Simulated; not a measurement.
# Hf3N2: convergence and cost

One table from this session's results is given with a row withheld; the runs are named, their logs left out.

Method: DFT PBEsol, scalar-relativistic, plane waves, PAW.

## Starting point

It takes space group R3m (No. 160, trigonal). Conventional cell: a = 3.188 Å, b = 3.188 Å, c = 23.896 Å, α = 90.00°, β = 90.00°, γ = 120.00°. Hf (site symmetry 3m) is surrounded by 3 N at 2.26 Å. Hf (site symmetry 3m) has 6 N at 2.28 to 2.32 Å as nearest neighbours. Hf (site symmetry 3m) has 3 N at 2.24 Å as nearest neighbours. Around N (site symmetry 3m) lie 6 Hf at 2.26 to 2.28 Å. N (site symmetry 3m) has 6 Hf at 2.24 to 2.32 Å as nearest neighbours.

Structure file:

```
CELL_PARAMETERS angstrom
1.59403 0.92031 7.96528
-1.59403 0.92031 7.96528
0.00000 -1.84063 7.96528
ATOMIC_POSITIONS crystal
Hf 0.99907 0.99907 0.99907
Hf 0.77692 0.77692 0.77692
Hf 0.22289 0.22289 0.22289
N 0.38752 0.38752 0.38752
N 0.50250 0.50250 0.50250
```

The structure comes from the Materials Project (structure only); it is used as listed.

Set-up of the first run:

input.yaml reads:

```yaml
crystal:
  lattice:
    - [1.594030058, 0.9203136831, 7.9652816906]
    - [-1.594030058, 0.9203136831, 7.9652816906]
    - [0.0, -1.8406273662, 7.9652816906]
  atoms:
    - { symbol: Hf, position: [0.999074, 0.999074, 0.999074] }
    - { symbol: Hf, position: [0.776915, 0.776915, 0.776915] }
    - { symbol: Hf, position: [0.222894, 0.222894, 0.222894] }
    - { symbol: "N", position: [0.387516, 0.387516, 0.387516] }
    - { symbol: "N", position: [0.502501, 0.502501, 0.502501] }
basis:
  ecutwfc: 420
kpoints:
  mp_grid: { grid: [6, 6, 6] }
hamiltonian:
  xc: pbesol
scf:
  occupations: { method: gaussian, width: 0.1 }
output:
  forces: true
  stress: true
  eigenvalues: true
```

Started as:

```
$ dft run input.yaml --threads 1 --pin off --max-ram 2560MiB --backend cpu --events-out ev --progress --plain --runs-dir out
```

Steps of the session up to this table: Quick check of gap, pressure and forces; The base run, for reference; Plane-wave cutoff: 150 eV; Plane-wave cutoff set to 200 eV; Plane-wave cutoff set to 250 eV; Plane-wave cutoff set to 300 eV; Plane-wave cutoff set to 350 eV; Plane-wave cutoff: 380 eV; Plane-wave cutoff set to 460 eV; Plane-wave cutoff: 520 eV; Plane-wave cutoff: 600 eV; Plane-wave cutoff: 700 eV; Plane-wave cutoff set to 850 eV.

One of the session's tables, all rows but one given; the rest of the session is left out.

It belongs to the step «The sweep of the plane-wave cutoff side by side». 

```
cutoff (eV)  ΔE (meV/atom)  pressure (GPa)  largest change of a force component (eV/Å)
        150          23469           -5.31                                       1.103
        200           4660          -11.05                                       0.210
        250            978           -6.66                                       0.054
        300            168           -6.29                                       0.032
        350           33.9           -6.13                                       0.026
        380           12.6           -6.03                                       0.011
        420           3.23           -6.14                                       0.003
        460           1.07           -6.17                                       0.001
        520              ?               ?                                           ?
        600           0.32           -6.18                                       0.000
        700           0.18           -6.18                                       0.000
        850           0.00           -6.19                                       0.000
```

Q: Estimate the row for cutoff (eV) = 520 from the others.

Worked estimate for «ΔE (meV/atom)». A straight line through the neighbours (460, 1.07) and (600, 0.32) gives 1.07 + (0.32 − 1.07) × (520 − 460) / (600 − 460) = 0.75; a parabola fitted to 4 rows on both sides gives 0.65.

The run gave: ΔE (meV/atom): 0.55; pressure (GPa): -6.18; largest change of a force component (eV/Å): 0.001. In «ΔE (meV/atom)» the line misses by +0.20 and the parabola by +0.10.

Caveats from the session: Warnings in the runs' records: cutoff below recommended.

Time and hardware: 13 of the runs behind this (PBEsol single point; inputs of 5 atoms) took 14 s to 3.1 min of wall time each (median 66 s), on one thread of Intel Xeon at 2.7 GHz. The hosts were shared, and the program was a development build.
